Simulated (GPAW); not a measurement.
The system is MgSe.

```xyz
2
Lattice="0.0000 2.9689 2.9689 2.9689 0.0000 2.9689 2.9689 2.9689 0.0000" Properties=species:S:1:pos:R:3 pbc="T T T"
Se    4.4534    4.4534    4.4534
Mg    0.0000    0.0000    0.0000
```

The cell comes from a database or a generator and needn't be the stable form of this composition.

Base run:

```yaml
Program: GPAW 26.7.0
Functional: PBEsol
Potentials_or_basis: PAW data sets generated in the run's folder for this functional
Cutoff: 800 eV
Basis: pw
k_mesh: 8 × 8 × 8
Occupations: fermi-dirac, width 0.05 eV
Spin: no spin polarisation
```

Its results: band gap on the k mesh 2.53 eV, direct; pressure 0.0 GPa.

**Question.** The run is repeated on the same cell with these changes: functional from PBEsol to r2SCAN; potentials or basis from PAW data sets generated in the run's folder for this functional to GPAW PAW data sets (gpaw-data 1.2.1). What comes out?

**Answer.** Band gap on the k mesh 3.36 eV, direct; pressure 0.3 GPa.

Caveats: the PAW data sets were made with another functional, which shifts forces and pressure a little (some runs).

Not every run made on this cell is shown here.

Wall time of the runs with 2 atoms in the input: PBEsol band structure, 65 s; r2SCAN band structure, 3.5 min. They ran on one thread of Intel Xeon Platinum 8488C (Sapphire Rapids). The times give a sense of scale, and aren't a controlled comparison. The hosts were shared with other jobs, which can slow a run.
